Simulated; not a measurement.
A 3-atom cell of CaO₂ (I4/mmm) from a materials database, relaxed with r2SCAN. Space group I4/mmm (No. 139), tetragonal; a = 3.268 Å, c = 6.734 Å in the conventional setting, 11.99 Å³ an atom. Around Ca lie 10 O at 2.43–2.62 Å; around O lie 1 O at 1.49 Å and 5 Ca at 2.43–2.62 Å.

The axes x, y and z are those of this cell:
```
CELL_PARAMETERS angstrom
-1.63423 1.63423 3.36688
1.63423 -1.63423 3.36688
1.63423 1.63423 -3.36688
ATOMIC_POSITIONS crystal
Ca 0.50000 0.50000 0.00000
O 0.88899 0.88899 0.00000
O 0.11101 0.11101 0.00000
```

Unstrained: PBE gives an indirect gap of 3.009 eV, from k = (0.391, -0.391, 0.391) to Γ–M (0.68 of the way from Γ); the least direct gap is 3.155 eV at M. r2SCAN gives an indirect gap of 3.624 eV, from k = (0.400, -0.400, 0.400) to Γ–M (0.68 of the way from Γ); the least direct gap is 3.698 eV at M. HSE06 gives an indirect gap of 5.037 eV, from k = (0.391, -0.391, 0.391) to M; the least direct gap is 5.048 eV at M. Least and direct gap differ so little that the kind isn't settled. Meshes: PBE 10×10×10, r2SCAN 10×10×10, HSE06 8×8×8. Strains are changes of length per length. After each strain the atoms were relaxed again with r2SCAN within the symmetry that the strain leaves, so tilts or polar shifts that break it weren't tested; points keep the names that they have in the unstrained zone. No spin polarisation and no zero-point or thermal motion.

(1) Estimate what uniaxial +1.18 % along x, other directions held does to the gap.

(2) For epitaxial -4.11 % in the xy plane, how far does the free direction move, and what happens to the gap?

(3) Apply isotropic -2.72 % on every length. How far does the gap move, against the unstrained cell?

(4) Estimate what biaxial -0.4 % in x and y, z held does to the gap.

(5) Order the strained cells by their HSE06 gap, smallest first.
A. epitaxial -4.11 % in the xy plane
B. uniaxial +1.18 % along x, other directions held
C. isotropic -2.72 % on every length
D. biaxial -0.4 % in x and y, z held

Results:

(1) PBE: the gap goes from 3.009 to 2.970 eV (-0.039 eV); the edges go from (0.391, -0.391, 0.391) → Γ–M (0.68) to (0.396, -0.396, -0.396) → Γ–M (0.67). HSE06: the gap goes from 5.037 to 4.986 eV (-0.051 eV); the edges go from (0.391, -0.391, 0.391) → M to (0.396, -0.396, -0.396) → M.

(2) The normal strain at zero normal stress is +4.53 %, 1.10 of the in-plane strain with the sign turned. PBE: the gap goes from 3.009 to 2.886 eV (-0.123 eV); the edges go from (0.391, -0.391, 0.391) → Γ–M (0.68) to (0.328, -1/3, 1/3) → M. HSE06: the gap goes from 5.037 to 5.097 eV (+0.060 eV); the edges go from (0.391, -0.391, 0.391) → M to (0.328, -1/3, 1/3) → M.

(3) PBE: the gap goes from 3.009 to 3.101 eV (+0.092 eV); the edges go from (0.391, -0.391, 0.391) → Γ–M (0.68) to (0.396, -0.396, 0.396) → (1/3, 0.339, -0.339). HSE06: the gap goes from 5.037 to 5.032 eV (-0.005 eV); the edges go from (0.391, -0.391, 0.391) → M to (0.396, -0.396, 0.396) → M.

(4) PBE: the gap goes from 3.009 to 3.018 eV (+0.009 eV); the edges go from (0.391, -0.391, 0.391) → Γ–M (0.68) to (0.385, -0.385, 0.385) → Γ–M (0.69). HSE06: the gap goes from 5.037 to 5.056 eV (+0.019 eV); the edges go from (0.391, -0.391, 0.391) → M to (0.385, -0.385, 0.385) → M.

(5) B (4.99 eV), C (5.03 eV), D (5.06 eV), A (5.10 eV).

Where an edge lies off the special points, it is a point of the mesh or the k point where a search put PBE's edge or least direct gap, reused for the other functionals, whose own edges may lie a little apart.

Coordinates of k points refer to the reciprocal vectors of the primitive cell of the runs.

Wall times with 3 atoms in the input: PBE single point (5 runs), 1.8 to 3 s each; r2SCAN single point, 3.8 s; HSE06 single point (5 runs), 94 s to 2.1 min each. They ran on 4 threads of Intel Xeon at 2.7 GHz. Launch command: `dft run input.yaml --threads 4 --pin off --max-ram 4608MiB --backend cpu --events-out ev --progress --plain --runs-dir out`. Each time covers all that its run computed. The hosts were shared, so the times are rough. The program was a development build.
